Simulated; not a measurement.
CsCdCl3: single run

The command:

```bash
dft run input.yaml --threads 1 --pin off --max-ram 2560MiB --backend cpu --events-out ev --progress --plain --runs-dir out
```

input.yaml:

```yaml
crystal:
  lattice:
    - [5.2715068, 0.0, 0.0]
    - [0.0, 5.2715068, 0.0]
    - [0.0, 0.0, 5.2715068]
  atoms:
    - { symbol: Cs, position: [0.0, 0.0, 0.0] }
    - { symbol: Cd, position: [0.5, 0.5, 0.5] }
    - { symbol: Cl, position: [0.0, 0.5, 0.5] }
    - { symbol: Cl, position: [0.5, 0.0, 0.5] }
    - { symbol: Cl, position: [0.5, 0.5, 0.0] }
  symmetry: { tolerance: 0.0003 }
kpoints:
  mp_grid: { grid: [4, 4, 4], shift: [0, 0, 0] }
magnetization:
  spin_polarized: false
scf:
  occupations: { method: fermi_dirac }
  mixing: { algorithm: anderson, beta: 1.0, ndim: 1, preconditioner: none }
  max_iter: 75
hamiltonian:
  pseudopotentials: { kind: paw }
  xc: r2scan
basis:
  ecutwfc: 500
output:
  forces: true
  stress: true
  eigenvalues: true
```

Origin of the cell: a database entry, scaled a little.

The smearing width isn't typed, so it takes its default of 0.1 eV.

Output (shortened):

```
Pseudopotentials: kind: paw
Pseudopotential: Cs, paw, valence charge 9, recommended cutoff 500 eV (meta_gga), Cs.paw
Pseudopotential: Cd, paw, valence charge 20, recommended cutoff 500 eV (meta_gga), Cd.paw
Pseudopotential: Cl, paw, valence charge 7, recommended cutoff 500 eV (meta_gga), Cl.paw
Functional definition: r2SCAN
  exchange = r2scan_x(k0 = k0, k1 = k1, a1 = a1)
  correlation = r2scan_c
Crystal: 5 atoms, lattice volume = 146.489 Å³
Basis set: ecut = 500 eV, 3743 PW (Γ), exchange–correlation on 160×160×160 points (64 copies of the dense FFT grid, shifted against one another)
Bands: 30, of which v1, the nominal top of the filled ones, is band 25 counted from 1 (24 counted from 0)
Symmetry: 48 space group operations
[… 11 lines left out …]
Initial density: superposition of atomic densities (neutral atoms: chi_scale 0, normalization atom), corrected by the library's trained network
Functional: x = r2scan, c = r2scan; τ floored in thin density (d = 2e-4 eV/Å³)
SCF iter   1: F=—  HF=-17213.603686 eV  Δρ=5.00e-3  dr2=2.13e-2  dr2_τ=2.19e-2
SCF iter   2: F=—  HF=-17213.636067 eV  Δρ=1.94e-3  dr2=5.73e-3  dr2_τ=3.92e-4  defer=8
SCF iter   3: F=—  HF=-17213.636897 eV  Δρ=2.35e-3  dr2=8.02e-3  dr2_τ=4.26e-4  defer=8
SCF iter   4: F=—  HF=-17213.639680 eV  Δρ=3.28e-3  dr2=1.53e-2  dr2_τ=7.38e-4  defer=8
[… 41 lines left out …]
SCF iter  46: F=—  HF=-17213.633946 eV  Δρ=6.60e-4  dr2=4.99e-4  dr2_τ=2.58e-5
SCF iter  47: F=—  HF=-17213.633766 eV  Δρ=1.44e-4  dr2=2.24e-5  dr2_τ=6.68e-7
SCF iter  48: F=—  HF=-17213.633758 eV  Δρ=3.95e-5  dr2=1.33e-6  dr2_τ=7.92e-8
SCF iter  49: F=—  HF=-17213.633757 eV  Δρ=5.84e-6  dr2=3.66e-8  dr2_τ=1.74e-9
```

What went wrong?

It holds mixing far too strong: `scf.mixing` typed as { algorithm: anderson, beta: 1.0, ndim: 1, preconditioner: none }. The calculation hadn't finished when its time ran out.

The run took 4.5 min on 1 thread of Intel(R) Xeon(R) Platinum 8375C CPU @ 2.90GHz (Ice Lake), on a shared host, peak memory 0.7 GiB, from the program's own first density.
